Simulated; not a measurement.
## CuAgO2 from Cu2O and Ag2O3: a reaction energy

Program: the Python package of the program (0.2.0).

The script, `cuago2_reaction.py`:
```python
"""Reaction energy of CuAgO2 from Cu2O and Ag2O3, after relaxing atoms and volume at fixed cell shape."""

from collections import Counter
import warnings

import dft as az
from ase import Atoms
import numpy as np

POLARISED = {"CuAgO2 Pmmm"}


def ground_state(name, crystal):
    calc = (
        crystal.calculation()
        .basis(320, xc_grid=1)
        .scf(algorithm="density_mixing")
        .functional("LDA")
        .kpoints(spacing=0.26)
        .occupations("gaussian", width=0.05)
        .stress()
    )
    if name in POLARISED:
        calc = calc.spin("collinear")
    calc = calc.relax(force_tolerance=0.02, fix_cell=["shape"])
    return calc.run(threads=1)


def counts(outcome):
    return Counter(site.symbol for site in outcome.lattice.sites)


def volume_per_atom(outcome):
    return abs(np.linalg.det(outcome.lattice.cell_ang)) / len(outcome.lattice.sites)


def main() -> None:
    warnings.simplefilter("ignore", az.DeckWarning)

    phases = {}
    cuago2_pmmm = (
        az.Lattice.of((2.81644281, 0.0, 0.0), (0.0, 3.35389257, 0.0), (0.0, 0.0, 5.40417723))
        .atom("Cu", (0.5, 0.5, 0.5))
        .atom("Ag", (0.0, 0.0, 0.0))
        .atom("O", (0.0, 0.5, 0.27084978))
        .atom("O", (0.0, 0.5, 0.72915022))
        .moments(Cu=0.6)
    )
    phases["CuAgO2 Pmmm"] = cuago2_pmmm
    atoms = Atoms(
        ["Cu", "Cu", "Cu", "Cu", "O", "O"],
        scaled_positions=[
            (0.25, 0.25, 0.25),
            (0.25, 0.75, 0.75),
            (0.75, 0.75, 0.25),
            (0.75, 0.25, 0.75),
            (0.0, 0.0, 0.0),
            (0.5, 0.5, 0.5),
        ],
        cell=[
            (4.26, 0.0, 0.0),
            (0.0, 4.26, 0.0),
            (0.0, 0.0, 4.26),
        ],
        pbc=True,
    )
    cu2o_pn_3m = az.Crystal.from_ase(atoms)
    phases["Cu2O Pn-3m"] = cu2o_pn_3m
    ag2o3_pn_3m = (
        az.Lattice.of((4.904, 0.0, 0.0), (0.0, 4.904, 0.0), (0.0, 0.0, 4.904))
        .atom("Ag", (0.25, 0.25, 0.25))
        .atom("Ag", (0.25, 0.75, 0.75))
        .atom("Ag", (0.75, 0.75, 0.25))
        .atom("Ag", (0.75, 0.25, 0.75))
        .atom("O", (0.5, 0.0, 0.0))
        .atom("O", (0.5, 0.0, 0.5))
        .atom("O", (0.0, 0.5, 0.0))
        .atom("O", (0.5, 0.5, 0.0))
        .atom("O", (0.0, 0.5, 0.5))
        .atom("O", (0.0, 0.0, 0.5))
    )
    phases["Ag2O3 Pn-3m"] = ag2o3_pn_3m

    done = {}
    for name, crystal in phases.items():
        done[name] = ground_state(name, crystal)
        print(f"{name}: {done[name].report['energy_sigma0_ev']:.4f} eV, {len(done[name].lattice.sites)} atoms")

    # balance the reaction cell by cell
    elements = sorted(counts(done["CuAgO2 Pmmm"]))
    matrix = np.array([[counts(done[name])[e] for name in ("Cu2O Pn-3m", "Ag2O3 Pn-3m")] for e in elements], float)
    x = np.linalg.lstsq(matrix, [counts(done["CuAgO2 Pmmm"])[e] for e in elements], rcond=None)[0]
    energy = done["CuAgO2 Pmmm"].report["energy_sigma0_ev"] - sum(k * done[name].report["energy_sigma0_ev"] for k, name in zip(x, ("Cu2O Pn-3m", "Ag2O3 Pn-3m")))
    n = len(done["CuAgO2 Pmmm"].lattice.sites)
    before = sum(k * len(done[name].lattice.sites) * volume_per_atom(done[name]) for k, name in zip(x, ("Cu2O Pn-3m", "Ag2O3 Pn-3m"))) / n
    print(f"{x[0]:.3f} cells of Cu2O Pn-3m + {x[1]:.3f} cells of Ag2O3 Pn-3m -> 1 cell of CuAgO2 Pmmm")
    print(f"reaction energy {1000 * energy / n:+.1f} meV/atom ({96.4853 * energy / n:+.2f} kJ per mole of atoms)")
    print(f"volume per atom {before:.3f} -> {volume_per_atom(done['CuAgO2 Pmmm']):.3f} A^3")


if __name__ == "__main__":
    main()
```

Output of `python cuago2_reaction.py`:
```text
RunWarning: the starting moments were not kept: the SCF closed with an absolute magnetisation of 9.4e-6 μB, where they sum to 0.6 μB in size (1 site). That is at most 0.1 of that sum. Measured as dr2_m measures the in/out step, that magnetisation stands 3.9e-11 eV from none, at or under the dr2_threshold of 1.0e-7 eV: it is no larger than a step whose dr2_m would equal this threshold. The system may hold no moment; this SCF shows only that its start led to no more than that. To try another [...]
CuAgO2 Pmmm: -15120.1104 eV, 4 atoms
Cu2O Pn-3m: -27329.6756 eV, 6 atoms
Ag2O3 Pn-3m: -33145.2893 eV, 10 atoms
0.250 cells of Cu2O Pn-3m + 0.250 cells of Ag2O3 Pn-3m -> 1 cell of CuAgO2 Pmmm
reaction energy -342.3 meV/atom (-33.03 kJ per mole of atoms)
volume per atom 12.022 -> 12.059 A^3
```
(Warnings from the package without file and line, shortened, repeats left out.)

The reaction energy is -342.3 meV an atom, so the product lies below the reactants. The volume per atom goes from 12.022 to 12.059 Å³ (+0.3 %).

Caveats:
- These settings explore the input space; cutoff and mesh may be short of convergence.
- The cutoff lies under the one recommended for these potentials.
- The SCF didn't keep the moments it started from (some shrank, vanished or turned); what is printed is the state reached.
- Atoms and volume are relaxed with the cell's shape held, which in cells of lower than cubic symmetry can hide stresses and shift volumes.
- The meshes are coarse for the metals among these phases, whose energies can be off by up to 40 meV an atom.
- Without a Hubbard U or exact exchange, semilocal functionals often make such 3d compounds metallic or too weakly gapped.
- The cells come from databases of deposited and of computed structures, and not all need be stable phases.
- The reactants and the product are the structures named, not necessarily the lowest of each compound, so sign and change of volume hang on that choice. Magnetic phases start from parallel moments and may not end in their lowest magnetic state. A semilocal functional's error on such energies is often 0.05 to 0.1 eV an atom, and 0.1 to 0.3 eV against gases such as O2 or F2.
- The script silences the warnings on its input, which a real study should read.
- It ran for 2.5 min on 1 thread of Arm Neoverse V2 (shared host), peak memory 0.48 GiB.
